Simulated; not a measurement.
## InP, space group P6_3mc: a phonon calculation by linear response, step by step

Computed with the Python package of the program (0.2.0).

The cells in order, each with its output:

**Cell 1**
```python
from dataclasses import dataclass
from pathlib import Path

import dft as az
import numpy as np
```

**Cell 2**
```python
@dataclass(frozen=True)
class RunConfig:
    filling: str = "Fixed"
    functional: str = "lda"
    kgrid: tuple[int, ...] = (6, 6, 4)
```

**Cell 3**
```python
cfg = RunConfig()
```

**Cell 4**
```python
system = (
    az.Lattice.of((4.168111, 0.0, 0.0), (-2.084055, 3.60969, 0.0), (0.0, 0.0, 6.83999))
    .atom("In", (2 / 3, 1 / 3, 0.500196))
    .atom("In", (1 / 3, 2 / 3, 0.000196))
    .atom("P", (2 / 3, 1 / 3, 0.874805))
    .atom("P", (1 / 3, 2 / 3, 0.374805))
)

system.resolved().tree()["lattice"]
```
Output:
```text
((4.168111, 0.0, 0.0), (-2.084055, 3.60969, 0.0), (0.0, 0.0, 6.83999))
```

**Cell 5**
```python
base = system.calculation()
base = base.occupations(cfg.filling)
base = base.pseudopotentials("paw")
base = base.functional(cfg.functional)
base = base.kpoints(*cfg.kgrid)
base = base.phonons("dfpt")
done = base.run(threads=1, backend="cpu", runs_dir="runs")
ph = done.phonons
```
Output:
```text
DeckWarning: basis.ecutwfc = 420 eV, auto-derived from the records' recommended cutoffs: set by In (normal level)
```

**Cell 6**
```python
print("Gamma modes (1/cm):", " ".join(f"{w:.1f}" for w in ph.gamma_omega_inv_cm))
print("in meV:", " ".join(f"{w * 0.1239842:.2f}" for w in ph.gamma_omega_inv_cm))
```
Output:
```text
Gamma modes (1/cm): 0.0 0.0 0.0 53.9 53.9 158.0 285.9 288.2 288.2 291.2 291.2 316.4
in meV: 0.00 0.00 0.00 6.68 6.68 19.59 35.45 35.74 35.74 36.10 36.10 39.23
```

Notes:
- The cell isn't relaxed first, so the values belong to this volume.
- No non-analytic term is added, so at the zone centre the longitudinal optical modes of a polar crystal aren't split off.
- The structure comes from a database of computed cells and needn't be a stable or known phase.
- Warnings are shown shortened and without file and line.
- The structure is taken as given; imaginary modes can come from an unrelaxed or unstable start.
- Timing: 78 s on 1 thread of Intel(R) Xeon(R) Platinum 8259CL CPU @ 2.50GHz (Skylake/Cascade Lake), on a shared host, peak memory 0.78 GiB.
